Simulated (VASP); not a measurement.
Crystal: InAs.

```
CELL_PARAMETERS angstrom
4.31140 0.00000 0.00000
-2.15570 3.73378 0.00000
0.00000 0.00000 7.08879
ATOMIC_POSITIONS crystal
In 0.33333 0.66667 0.00059
In 0.66667 0.33333 0.50059
As 0.33333 0.66667 0.37491
As 0.66667 0.33333 0.87491
```

Measurements of this composition are mostly on another form, of space group No. 216.

* Program: VASP 6.6.1
* Task: relaxation of cell and atoms
* Functional: PBE
* Potentials or basis: VASP PAW PBE potentials, release 64 (In_d_GW, As_GW)
* Cutoff: 680 eV
* k mesh: 7 × 7 × 4
* Occupations: fermi-dirac, width 0.05 eV
* Spin: no spin polarisation

At the start: pressure 2.0 GPa; volume 28.53 Å³/atom.

How do energy, volume and symmetry change on relaxing?

Over 3 steps the energy falls by 6.3 meV/atom and the volume is 29.59 Å³/atom (+3.7 %); space group P6_3mc (No. 186, to 0.05 Å).

The path:
| step | energy change (eV) | largest force (eV/Å) | pressure (GPa) | volume (Å³) |
| --- | --- | --- | --- | --- |
| 1 | 0.0000 | 0.0088 | 1.96 | 114.11 |
| 2 | -0.0219 | 0.0128 | -0.62 | 119.96 |
| 3 | -0.0251 | 0.0077 | 0.00 | 118.37 |

Final structure:
```
CELL_PARAMETERS angstrom
4.36496 0.00000 0.00000
-2.18248 3.78016 0.00000
0.00000 0.00000 7.17358
ATOMIC_POSITIONS crystal
In 0.33333 0.66667 0.00063
In 0.66667 0.33333 0.50063
As 0.33333 0.66667 0.37487
As 0.66667 0.33333 0.87487
```

The PBE cell relaxation behind this (4 atoms in its input) took 2.7 min on one MPI rank of Intel Xeon 6975P-C (Granite Rapids). Launch command: `mpirun -np 1 vasp_std > vasp.out`. The host was shared, so the time is rough.
